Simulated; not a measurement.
**SrCd₂As₂: competing structures**

The calculation used an electronic-structure code, DFT PBE, scalar-relativistic, plane waves, PAW. Settings: cutoff 420 eV, Γ-centred meshes no coarser than 0.19 Å⁻¹ for metals and 0.3 Å⁻¹ for insulators (2π included), Gaussian smearing.

Temperature and zero-point effects are left out. Larger cells and other orderings weren't all tried, so the list isn't exhaustive. For metals, differences of a few meV/atom aren't resolved. No run is spin-polarised.

```json
{"#": "1", "started from": "database cell", "space group": "P-3m1 (No. 164)", "atoms": "5", "V (Å³/atom)": "26.4", "ΔE (meV/atom)": "0", "gap on mesh (eV)": "0.13"}
{"#": "2", "started from": "ThCr2Si2 type", "space group": "I4/mmm (No. 139)", "atoms": "5", "V (Å³/atom)": "25.6", "ΔE (meV/atom)": "124", "gap on mesh (eV)": "0.00"}
{"#": "3", "started from": "sites of a reported CaIn2P2 cell, changed", "space group": "P6_3/mmc (No. 194)", "atoms": "10", "V (Å³/atom)": "30.6", "ΔE (meV/atom)": "170", "gap on mesh (eV)": "0.00"}
```

The lowest structure: Space group P-3m1 (No. 164), trigonal, a = 4.515 Å, c = 7.488 Å. Sr has 6 As at 3.21 Å and 6 Cd at 3.79 Å (next Sr at 4.52 Å); Cd has 4 As at 2.75–2.87 Å and 3 Cd at 3.28 Å (next Sr at 3.79 Å); around As lie 4 Cd at 2.75–2.87 Å and 3 Sr at 3.21 Å. Its energy against the elements is -0.635 eV/atom. Energies over the elements count from the lowest elemental structures computed at the same level, with no empirical corrections.

```xyz
5
Lattice="4.5154 0.0000 0.0000 -2.2577 3.9104 0.0000 0.0000 0.0000 7.4878" Properties=species:S:1:pos:R:3 pbc="T T T"
Sr    0.0000    0.0000    0.0000
Cd    0.0000    2.6070    4.7371
Cd    2.2577    1.3035    2.7508
As    2.2577    1.3035    5.6179
As    0.0000    2.6070    1.8700
```

The second: Space group I4/mmm (No. 139), tetragonal, a = 4.313 Å, c = 13.776 Å. Around Sr lie 8 As at 3.45 Å (next Cd at 4.06 Å); around Cd lie 4 As at 2.82 Å and 4 Cd at 3.05 Å; As has 4 Cd at 2.82 Å, 1 As at 3.24 Å and 4 Sr at 3.45 Å.

Run times: 10 of the runs behind this took 2.9 s to 3.6 min of wall time each (median 16 s), on 1 to 2 threads of various Arm Neoverse and Intel Xeon processors (where recorded). Launch command of the longest: `dft run input.yaml --threads 1 --pin off --max-ram 2560MiB --backend cpu --events-out ev --progress --plain --runs-dir out`. Some hosts were shared, so the times are rough. The program was a development build.
